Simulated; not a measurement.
**What is wrong with this input? (Sn)**

Intended: Sn, r2SCAN, plane waves and PAW. The input:

```yaml
crystal:
  lattice:
    - [-1.59075, 1.59075, 2.91565]
    - [1.59075, -1.59075, 2.91565]
    - [1.59075, 1.59075, -2.91565]
  atoms:
    - { symbol: Sn, position: [0.0, 0.0, 0.0] }
basis:
  ecutwfc: 500
kpoints:
  mp_grid: { grid: [18, 18, 18] }
hamiltonian:
  xc: r2scan
  hubbard: { sites: [{ species: Fe, l: d, u_eff: 4.0 }] }
scf:
  occupations: { method: gaussian, width: 0.1 }
output:
  forces: true
  stress: true
  eigenvalues: true
```

Command:

```bash
dft run input.yaml --threads 1 --pin off --max-ram 2560MiB --backend cpu --events-out ev --progress --plain --runs-dir out
```

From the log:

```text
Error: inconsistent input (hamiltonian.hubbard.sites[].species, crystal.atoms): hamiltonian.hubbard: Fe is not a species of this cell
```

Task: What is wrong, and how is it cured?

Result: The fault is a Hubbard U on a species that isn't in the cell. The entry names no atom of the cell. The cure is the entry removed.

The change to the input:

```diff
 hamiltonian:
-  hubbard: { sites: [{ species: Fe, l: d, u_eff: 4.0 }] }
```

With the mended input the run converges and gives a pressure of -2.79 GPa, no gap.

The mended run took 46 s on 1 thread of Intel(R) Xeon(R) Processor @ 2.50GHz (Skylake/Cascade Lake), on a shared host, peak memory 0.55 GiB.

This form isn't the element's structure at ambient conditions.